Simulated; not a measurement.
## Trial inputs on Cd

All trials start from this input:

```yaml
crystal:
  lattice:
    - [1.6080291515, 0.9283960635, 2.44928741]
    - [-1.6080291515, 0.9283960635, 2.44928741]
    - [0.0, -1.856792127, 2.44928741]
  atoms:
    - { symbol: Cd, position: [0.0, 0.0, 0.0] }
basis:
  ecutwfc: 420
kpoints:
  mp_grid: { grid: [9, 9, 9] }
hamiltonian:
  xc: pbe
scf:
  occupations: { method: gaussian, width: 0.1 }
output:
  forces: true
  stress: true
  eigenvalues: true
```

Command:

```bash
dft run input.yaml --threads 1 --pin off --max-ram 1331MiB --backend cpu --events-out ev --progress --plain --runs-dir out
```

The run converges in 6 SCF iterations on 85 irreducible k-points: pressure 2.28 GPa, no gap.

The inputs are trials, many of them unsound on purpose. Their numbers show the effect of the settings and aren't properties of the material. Each trial's input is given as a difference from the reference's; energies are extrapolated to zero smearing where there is one, and pressure is positive in compression. Charged cells sit in a uniform background, and their pressures hang on that convention.

Trial 1:

```diff
 scf:
-  occupations: { method: gaussian, width: 0.1 }
+  occupations: { method: gaussian }
+  max_iter: 87
+relax:
+  adjacent_minimum: "off"
+  max_steps: 1
+  f_tol: 0.001
+  cell: {}
```

The run stops unconverged after 7 SCF iterations:

```text
Error: variable-cell relaxation did not converge after 1 steps: max|allowed force component| = 0.00e0 eV/Å (threshold 1.0e-3), largest principal stress residual = 2.33e0 GPa on the free part of the cell (threshold 5.0e-2). Raise `relax.max_steps` over both its present limit and 1 …
```

Next try, with these keys changed back:

```diff
-relax:
-  adjacent_minimum: "off"
-  max_steps: 1
-  f_tol: 0.001
-  cell: {}
```

The run converges in 6 SCF iterations on 85 irreducible k-points: the reference's energy to 0.01 meV per atom, pressure 2.28 GPa, no gap.

Trial 2 (the one atom moved, which only shifts the crystal as a whole):

```diff
 crystal:
   atoms:
-    - { symbol: Cd, position: [0.0, 0.0, 0.0] }
+    - { symbol: Cd, position: [0.744, 0.738, 0.325] }
 basis:
-  ecutwfc: 420
+  ecutwfc: 270
+  ecutrho_ratio: 5
 kpoints:
-  mp_grid: { grid: [9, 9, 9] }
+  mp_grid: { grid: [3, 3, 3] }
 hamiltonian:
-  xc: pbe
+  xc: r2scan
 scf:
+  lower_state_search: "off"
+  convergence: { dr2_threshold: "1e-12 eV" }
```

The run converges in 10 SCF iterations on 6 irreducible k-points: pressure 2.22 GPa (unreliable at so low a cutoff), gap on the sampled k-points 2.09 eV (the reference is a metal, so it comes from the sampling or the changed settings). It warns that the cutoff lies under the recommended one, 500 eV for these potentials.

Trial 3:

```diff
 kpoints:
-  mp_grid: { grid: [9, 9, 9] }
+  mp_grid: { grid: [3, 3, 3] }
 hamiltonian:
-  xc: pbe
+  xc: pbesol
+  dispersion: d4
 scf:
-  occupations: { method: gaussian, width: 0.1 }
+  occupations: { method: fixed }
+  max_iter: 66
+magnetization:
+  spin_polarized: true
+  initial_magnetization: 4.0
+  spin_locking: { lock_magnetization: hard }
```

It warns that the bands looked metallic on the way; that the SCF threshold is loose for the stress. The run stops unconverged after 66 SCF iterations:

```text
Error: did not converge after 66 iterations: dr2 = 2.15e-2 (threshold 1.00e-7), under the density mixer `msr1`, which `scf.mixing.algorithm: auto` chose by the deck's other keys (a typed `msr1` with `scf.mixing.negative_modes: turned` turns such directions too, except where a hybrid's exchange operator stays frozen) …
```

Next try, with these keys changed back:

```diff
 scf:
-  occupations: { method: fixed }
+  occupations: { method: gaussian, width: 0.1 }
```

The run converges in 11 SCF iterations on 6 irreducible k-points: pressure 64.06 GPa, no gap, cell moment 4.00 μB. It warns that the SCF threshold is loose for the stress.

Trial 4 (strained):

```diff
 crystal:
   lattice:
-    - [1.6080291515, 0.9283960635, 2.44928741]
-    - [-1.6080291515, 0.9283960635, 2.44928741]
-    - [0.0, -1.856792127, 2.44928741]
+    - [1.6619049001, 1.0067209746, 2.4408974011]
+    - [-1.6507592283, 0.9469246917, 2.4562455665]
+    - [-0.0462122641, -1.8073721497, 2.3931268853]
 hamiltonian:
-  xc: pbe
+  xc: blyp
 scf:
-  occupations: { method: gaussian, width: 0.1 }
+  occupations: { method: methfessel_paxton }
```

The run converges in 5 SCF iterations on 365 irreducible k-points: pressure 5.79 GPa, no gap.

Trial 5:

```diff
 crystal:
   atoms:
-    - { symbol: Cd, position: [0.0, 0.0, 0.0] }
+    - { symbol: Cd, position: [0.0, 0.0, 0.0], spin: 4.0 }
 basis:
-  ecutwfc: 420
+  ecutwfc: 340
 kpoints:
-  mp_grid: { grid: [9, 9, 9] }
+  mp_grid: { grid: [3, 3, 3] }
 hamiltonian:
-  xc: pbe
+  xc: scan
 scf:
+  lower_state_search: "off"
+  n_extra_bands: 5
+  max_iter: 80
 output:
+  populations: true
+magnetization:
+  spin_polarized: true
+  magnetic_field: 10
```

The program refuses the input:

```text
Error: YAML parse error: error: line 13 column 7: hamiltonian.xc: unknown variant `scan`, expected one of `lda`, `lda-pw`, `pw92`, `pbe`, `pbesol`, `rpbe`, `revpbe`, `blyp`, `pbe0`, `revpbe0`, `b3lyp`, `b3lyp5`, `hse06`, `wpbeh`, `hiss`, `lc_wpbe`, `cam_b3lyp`, `hf`, `r2scan` …
```

Next try, with these keys changed back:

```diff
 hamiltonian:
-  xc: scan
+  xc: pbe
```

The run converges in 13 SCF iterations on 6 irreducible k-points: pressure 4.76 GPa, gap on the sampled k-points 2.02 eV (the reference is a metal, so it comes from the sampling or the changed settings), cell moment 0.00 μB (in the typed magnetic field). It warns that the cutoff lies under the recommended one, 420 eV for these potentials; that the bands leave little room for a larger moment; that the starting moments were lost.

Trial 6:

```diff
 scf:
-  occupations: { method: gaussian, width: 0.1 }
+  occupations: { method: tetrahedron_uncorrected }
```

The run converges in 6 SCF iterations on 85 irreducible k-points: energy 90.8 meV per atom above the reference, pressure 2.13 GPa, no gap. It warns that the printed bands weren't solved further after the SCF.

Trial 7:

```diff
+magnetization:
+  spin_polarized: true
+  initial_magnetization: 2.0
+  spin_locking: { lock_magnetization: hard }
```

The run converges in 9 SCF iterations on 85 irreducible k-points: energy 5.00 eV per atom above the reference, pressure 34.95 GPa, no gap, cell moment 2.00 μB. It warns that the SCF threshold is loose for the stress.

Trial 8 (the one atom moved, which only shifts the crystal as a whole):

```diff
 crystal:
   atoms:
-    - { symbol: Cd, position: [0.0, 0.0, 0.0] }
+    - { symbol: Cd, position: [0.0897605414, 0.0897605414, -0.1795210829] }
 kpoints:
-  mp_grid: { grid: [9, 9, 9] }
+  mp_grid: { grid: [2, 2, 10] }
+relax:
+  adjacent_minimum: "off"
+  f_tol: 0.07
+  max_steps: 5
+  cell: { p_target: 60 }
```

It warns that the mesh lowers the symmetry. The run stops unconverged after 30 SCF iterations:

```text
Error: variable-cell relaxation did not converge after 5 steps: max|allowed force component| = 0.00e0 eV/Å (threshold 7.0e-2), largest principal stress residual = 2.57e1 GPa on the free part of the cell (threshold 5.0e-2). Raise `relax.max_steps` over both its present limit and 5 …
```

Next try, with these keys changed back:

```diff
-relax:
-  adjacent_minimum: "off"
-  f_tol: 0.07
-  max_steps: 5
-  cell: { p_target: 60 }
```

The run converges in 6 SCF iterations on 18 irreducible k-points: energy 604 meV per atom above the reference, pressure 3.59 GPa, no gap. It warns that the mesh lowers the symmetry.

Trial 9:

```diff
-basis:
-  ecutwfc: 420
+basis: {}
 hamiltonian:
+  pseudopotentials: { kind: nc }
 scf:
+  self_checks: high
```

The run converges in 7 SCF iterations on 85 irreducible k-points: at 1071 eV, the cutoff that these potentials take when none is typed, pressure 2.30 GPa, no gap.

Trial 10:

```diff
 scf:
-  occupations: { method: gaussian, width: 0.1 }
+  occupations: { method: tetrahedron }
+  n_extra_bands: 12
+  mixing: { algorithm: broyden }
+  initial_density: { chi_scale: 0, normalization: atom }
+  max_iter: 97
 output:
+  dos: { projected: true }
```

The run converges in 7 SCF iterations on 85 irreducible k-points: energy 7.13 meV per atom above the reference, pressure 1.89 GPa, no gap. It warns that the printed bands weren't solved further after the SCF; that forces and stress under tetrahedra may miss the energy's slope.

Trial 11 (strained):

```diff
 crystal:
   lattice:
-    - [1.6080291515, 0.9283960635, 2.44928741]
-    - [-1.6080291515, 0.9283960635, 2.44928741]
-    - [0.0, -1.856792127, 2.44928741]
+    - [1.4816145659, 0.950553681, 2.756666557]
+    - [-1.4392531095, 0.8593167914, 2.7634381235]
+    - [-0.0578327359, -1.6262664316, 2.690457703]
+total_charge: 0.5
 basis:
-  ecutwfc: 420
+  ecutwfc: 590
 kpoints:
-  mp_grid: { grid: [9, 9, 9] }
+  mp_grid: { grid: [3, 3, 3] }
+  band_path: { path: [[0, 0, 0], [0.5, 0, 0], [0.5, 0.5, 0.5]], npoints: 4 }
 scf:
-  occupations: { method: gaussian, width: 0.1 }
+  occupations: { method: fermi_dirac, width: "600 K" }
+  lower_state_search: standard
```

The run converges in 7 SCF iterations on 14 irreducible k-points: pressure 8.81 GPa (with the neutralising background of the charged cell), no gap.

Trial 12:

```diff
 basis:
-  ecutwfc: 420
+  ecutwfc: 400
+  precision: f64
 kpoints:
-  mp_grid: { grid: [9, 9, 9] }
+  mp_grid: { grid: [8, 1, 4], shift: [0.5, 0.5, 0] }
 hamiltonian:
-  xc: pbe
+  xc: revpbe
 scf:
+  max_iter: 100
 output:
-  stress: true
+  stress: false
```

The run converges in 6 SCF iterations on 16 irreducible k-points: no gap. It warns that the cutoff lies under the recommended one, 420 eV for these potentials; that the mesh lowers the symmetry.

Time and hardware: 16 of the runs behind this (3 unconverged or failed) lasted 0.92 to 11 s of wall time each (median 2.9 s), on one thread (processor not recorded). Of these: revPBE single point, 0.94 s; PBEsol+D4 single point, 1.7 s; PBE single point (9 runs), 0.92 to 11 s each; r2SCAN single point, 3.6 s; BLYP single point, 8.8 s. The times give a sense of scale, and aren't a controlled comparison. The program was a development build.
